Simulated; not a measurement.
CdTe: what symmetry allows forces and stress to be

```
CELL_PARAMETERS angstrom
0.00000 3.21250 3.21250
3.29157 0.01708 3.19542
3.27157 3.17542 0.03708
ATOMIC_POSITIONS crystal
Cd 0.01520 0.98980 0.97981
Te 0.73480 0.76020 0.77019
```

All numbers below come from DFT PBEsol, scalar-relativistic, plane waves, PAW.

Cutoff 420 eV; k points 8×8×8 on the computed 2-atom cell (Γ-centred); Gaussian smearing, width 0.02 eV; no spin polarisation.

This distorted cell has space group Cm, with 2 operations.

Without a calculation: in which directions can each atom feel a force?

A force must be left unchanged by every operation that keeps its atom in place, so it lies in the space that those operations leave fixed. Atoms that the group maps onto each other feel forces of one size.
```json
{"atom": "Cd1", "site symmetry": "m", "operations at the site": "2", "equivalent to atom": "1", "allowed force (Cartesian)": "in the plane normal to (0.00, 0.71, 0.71)"}
{"atom": "Te2", "site symmetry": "m", "operations at the site": "2", "equivalent to atom": "2", "allowed force (Cartesian)": "in the plane normal to (0.00, 0.71, 0.71)"}
```

That leaves 4 independent force components of 6, tied by 2 conditions that the forces sum to zero, so 2 remain. A relaxation in this cell that keeps the symmetry moves the atoms in these directions alone.

And the stress tensor?

It must be invariant under the point group, which leaves 4 independent components: yy = zz. Further linear relations between components hold in this frame.

Do the computed values obey this?

Yes. Forces (eV/Å):
```
Cd1  0.837  0.050 -0.050
Te2 -0.837 -0.050  0.050
```

Stress (GPa, compression positive, xx yy zz yz xz xy): 0.78 1.91 1.91 2.50 0.12 -0.12. The program imposes the same operations on density, forces and stress, so this confirms the analysis and is no independent test of the calculation.

Timing: the PBEsol single point behind this (2 atoms in its input) took 37 s on one thread (processor not recorded). Command: `dft run input.yaml --threads 1 --pin off --max-ram 1331MiB --backend cpu --events-out ev --progress --plain --runs-dir out`. The program was a development build.
